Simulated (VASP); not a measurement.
Set up this calculation in VASP 6.6.1, as the native input.

```
Task                   : relaxation of cell and atoms
Functional             : LDA
Potentials or basis    : VASP PAW LDA potentials, release 64 (Si, O)
Cutoff                 : 600 eV
k mesh                 : 6 × 6 × 5
Occupations            : gaussian, width 0.03 eV
Spin                   : no spin polarisation
Further INCAR settings : ALGO = Normal; EDIFF = 1e-07; IBRION = 2; EDIFFG = -0.005; NSW = 90; ISIF = 3
```

The structure of SiO2 (Quartz) lies in POSCAR:

```
SiO2                                    
1.0
    4.8622748874     -0.0000000000     -0.0000000000
   -2.4311374437      4.2108535727     -0.0000000000
   -0.0000000000      0.0000000000      5.3648752420
  Si              O             
     3     6
Direct
     0.5360576884085109    0.0000000000000000    0.3333333332999970
     0.0000000000000000    0.5360576884085106    0.6666666667000030
     0.4639423115914892    0.4639423115914893    1.0000000000000000
     0.1337514014749378    0.4110359978611910    0.8885876856170879
     0.5889640021388095    0.7227154036137472    0.2219210189170846
     0.2772845963862528    0.8662485985250619    0.5552543523170909
     0.4110359978611911    0.1337514014749382    0.1114123143829123
     0.7227154036137469    0.5889640021388091    0.7780789810829151
     0.8662485985250623    0.2772845963862526    0.4447456476829094
```

The input as run:

INCAR

```
SYSTEM = SiO2
PREC = Accurate ; ENCUT = 600
EDIFF = 1E-7 ; ISMEAR = 0
SIGMA = 0.03 ; LREAL = .False.
LASPH = .True. ; NELM = 80
ALGO = Normal ; ISIF = 3
LWAVE = .False. ; LCHARG = .False.
GGA = CA ; IBRION = 2
NSW = 90 ; EDIFFG = -0.005
KPAR = 4
```

KPOINTS

```
regular mesh
0
Gamma
  6 6 5
  0 0 0
```

Potentials or basis: VASP PAW LDA potentials, release 64 (Si, O).

The run is started by

```sh
$ cat potpaw_LDA.64/Si/POTCAR potpaw_LDA.64/O/POTCAR > POTCAR
$ mpirun -np 4 vasp_std > vasp.out
```

Results of the run:

```
Relaxed volume                         : 12.21 Å³/atom
Relaxed cell                           : a = 4.863 Å, b = 4.863 Å, c = 5.366 Å, α = 90.00°, β = 90.00°, γ = 120.00°
Space group after relaxing (to 0.05 Å) : P3_121 (No. 152)
Energy gained by relaxing              : 0.0 meV/atom
Ionic steps                            : 7
Pressure after relaxing                : 0.0 GPa
Largest force after relaxing           : 0.005 eV/Å
Band gap on the k mesh                 : 5.83 eV, indirect (least direct gap 6.12 eV)
```

Caveat: an odd mesh through Γ misses points on the zone boundary, where band edges often lie.

It took 44 s on 4 MPI ranks on AMD EPYC 9R45 96-Core Processor (Zen 5), on a shared host, peak memory 0.23 GiB a rank.
